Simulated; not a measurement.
GaN: clamped-ion strain scan

Level of theory: DFT PBE, scalar-relativistic, plane waves, PAW. Settings: plane waves to 420 eV, k-mesh 10×10×10 (Γ-centred), Gaussian smearing 0.05 eV. No spin polarisation. Energies are free energies at this smearing, counted from the undisturbed cell; pressure is positive in compression.

Reference structure (as given, not relaxed at this level; it stands at 5.0 GPa; this zinc-blende form isn't the usual structure):

```
Ga N
1.0
     0.00000    2.25350    2.25350
     2.25350    0.00000    2.25350
     2.25350    2.25350    0.00000
Ga N
1 1
Direct
  0.00000 0.00000 0.00000
  0.75000 0.75000 0.75000
```

The cell is strained by ε times the Voigt pattern (0, 0, 1, 0, 0, 0) (xx, yy, zz, yz, xz, xy; engineering shear) with fractional coordinates fixed.

Task: Over the sampled range (-0.1000 to 0.1000), is the undisturbed cell the lowest point?

Result: No: the energy is lower at ε = 0.0250, -3.0 in ΔE (meV/atom).

Task: Which end lies higher in energy, -0.1000 or +0.1000?

Result: -0.1000: 139.0 against 56.3.

Task: Does the gap on the k-mesh survive along the scan?

Result: It is 1.72 eV at the start and stays between 0.90 and 2.10 eV.

The scan:

```
      ε  ΔE (meV/atom)
-0.1000          139.0
-0.0750           84.2
-0.0500           43.1
-0.0250           15.2
 0.0000            0.0
 0.0250           -3.0
 0.0500            5.8
 0.0750           25.7
 0.0875           39.7
 0.1000           56.3
```

Time and hardware: 10 of the runs behind this (PBE single point; inputs of 2 atoms) needed 1.1 to 3.1 s of wall time each (median 2.6 s), on one thread of Intel Xeon 6975P-C (Granite Rapids), where recorded. Some hosts were shared, so the times are rough. The program was a development build.
